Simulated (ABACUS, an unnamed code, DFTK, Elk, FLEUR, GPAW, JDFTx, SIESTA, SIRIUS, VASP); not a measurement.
**BN: 11 runs at one level of theory**

```
N B
1.0
     0.00000    1.81300    1.81300
     1.81300    0.00000    1.81300
     1.81300    1.81300    0.00000
N B
1 1
Cartesian
  0.9065 0.9065 0.9065
  0.0000 0.0000 0.0000
```

The cell is a database's computed one, not the measured one.

Alike in all runs: task equation of state; functional PBEsol; k mesh 13 × 13 × 13; occupations fermi-dirac, width 0.05 eV; no spin polarisation; no spin-orbit coupling.

```csv
program and potentials,plane-wave cutoff (eV),notes,equilibrium volume (Å³/atom),bulk modulus (GPa)
"SIRIUS, all-electron FP-LAPW, apw+lo standard",-,-,5.86,385.3
"Elk, all-electron APW+lo, large basis",-,-,5.86,386.0
"JDFTx, PseudoDojo-SR-PBEsol-0.4.1-standard with smoothed tails",1143,-,5.87,385.1
"ABACUS, PseudoDojo NC SR 0.4.1 PBEsol standard, plane waves",1143,-,5.87,385.1
"DFTK, PseudoDojo SR PBEsol 0.4.1 standard (PBEsol)",1143,-,5.87,385.1
"FLEUR, all-electron, FLAPW",-,-,5.86,385.8
"SIRIUS, PseudoDojo 0.4.1 PBEsol standard (scalar relativistic)",1152,-,5.87,385.1
"GPAW, PAW data sets generated for this functional",800,-,5.86,385.8
"SIESTA, files PseudoDojo sr-pbesol-0.4.1-standard, DZP (energy shift 0.003 Ry)",-,atomic basis,5.92,390.9
"VASP, PBE PAW files B, N, 520 eV",520,potentials made for PBE,?,?
"unnamed code, all-electron LAPW, scalar-relativistic",-,-,5.86,385.8
```

Task: Estimate from the other rows what the run with VASP, PBE PAW files B, N, 520 eV gave.

Result: Equilibrium volume 5.87 Å³/atom; bulk modulus 386.1 GPa. The other rows, which needn't bracket it: equilibrium volume 5.86 to 5.92; bulk modulus 385.1 to 390.9.

Run times: PBEsol single point in Elk, 46 min on 4 threads. The hosts were shared, so the times are rough. The unnamed code was a development build.
